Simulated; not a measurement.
The system is BaCo2As2.

```xyz
5
Lattice="-2.0010 2.0010 6.1956 2.0010 -2.0010 6.1956 2.0010 2.0010 -6.1956" Properties=species:S:1:pos:R:3 pbc="T T T"
Ba    0.0000    0.0000    0.0000
As    0.0000    0.0000    4.2492
As    0.0000    0.0000    8.1420
Co    2.0010    0.0000    3.0978
Co    0.0000    2.0010    3.0978
```

The cell is a database's computed one.

Base run:

| Quantity | Value |
| --- | --- |
| Program | unnamed code |
| Functional | revPBE |
| Potentials or basis | built-in PAW |
| Cutoff | 420 eV (not typed: the program's choice for these potentials) |
| k mesh | 9 × 9 × 9 |
| Occupations | fermi-dirac, width 0.05 eV |
| Spin | collinear spin, ferromagnetic start |
| Starting moments | [0.0, 0.0, 0.0, 2.0, 2.0] μB |

Its results: band gap on the k mesh none (metal or under the smearing width); pressure 3.2 GPa; net moment 1.12 μB per cell; site moments Ba +0.01; As -0.00; Co +0.55 μB; largest force 0.663 eV/Å.

Q: The run is repeated on the same cell with these changes: functional from revPBE to RPBE. What comes out?

A: Band gap on the k mesh none (metal or under the smearing width); pressure 3.9 GPa; net moment 1.12 μB per cell; site moments Ba +0.01; As -0.00; Co +0.55 μB; largest force 0.705 eV/Å.

Caveats: spin-orbit coupling is left out, which moves the levels of the heavy elements; the PAW data sets come from PBE, with cores solved anew for the run's functional, which leaves a small shift of forces and pressure.

Wall-clock times with 5 atoms in the input: revPBE band structure, 64 s; RPBE band structure, 64 s. They ran on 2 threads of Intel Xeon Platinum 8259CL (Skylake/Cascade Lake). Launch command: `dft run input.yaml --threads 2 --pin off --max-ram 5632MiB --backend cpu --events-out ev --progress --plain --runs-dir out`. This isn't a like-for-like benchmark. The hosts were shared, so the times are rough. The program was a development build.
